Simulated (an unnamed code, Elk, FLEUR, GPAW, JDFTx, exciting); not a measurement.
# CuI: 6 runs at one level of theory

```
I Cu
1.0
     0.00000    3.03150    3.03150
     3.03150    0.00000    3.03150
     3.03150    3.03150    0.00000
I Cu
1 1
Cartesian
  0.0000 0.0000 0.0000
  4.5473 4.5473 4.5473
```

Alike in all runs: task band structure; functional LDA; k mesh 8 × 8 × 8; occupations fermi-dirac, width 0.05 eV; no spin polarisation; no spin-orbit coupling. LDA stands for any of its common fits. Pressure is positive in compression and, in plane waves, holds the error of the finite cutoff. Gaps are the smaller of the mesh's and the band path's.

```tsv
program and potentials	plane-wave cutoff (eV)	notes	band gap (eV)	pressure (GPa)
Elk, all-electron APW+lo	-	-	0.94	-
JDFTx, PseudoDojo-SR-LDA-0.4.1-standard with smoothed tails	1143	13 valence electrons an atom on average	0.91	-
FLEUR, all-electron, FLAPW	-	-	0.94	-
exciting, all-electron LAPW+lo, shipped species files, valence relativity iora*	-	-	0.95	-
GPAW, the program's PAW data sets (release 1.2.1) made for this functional	600	9 valence electrons an atom on average; this data set often lies off other programs	0.96	-3.90
unnamed code, all-electron LAPW, scalar-relativistic	-	-	?	?
```

Problem. Estimate from the other rows what the run with the unnamed code, all-electron LAPW, scalar-relativistic gave.

Solution. Band gap 0.94 eV; pressure -4.42 GPa. The other rows, which needn't bracket it: band gap 0.91 to 0.96; pressure -3.90.

Run times: LDA band structure in the unnamed code, 20 s on one thread. The hosts were shared, so the times are rough. The unnamed code was a development build.
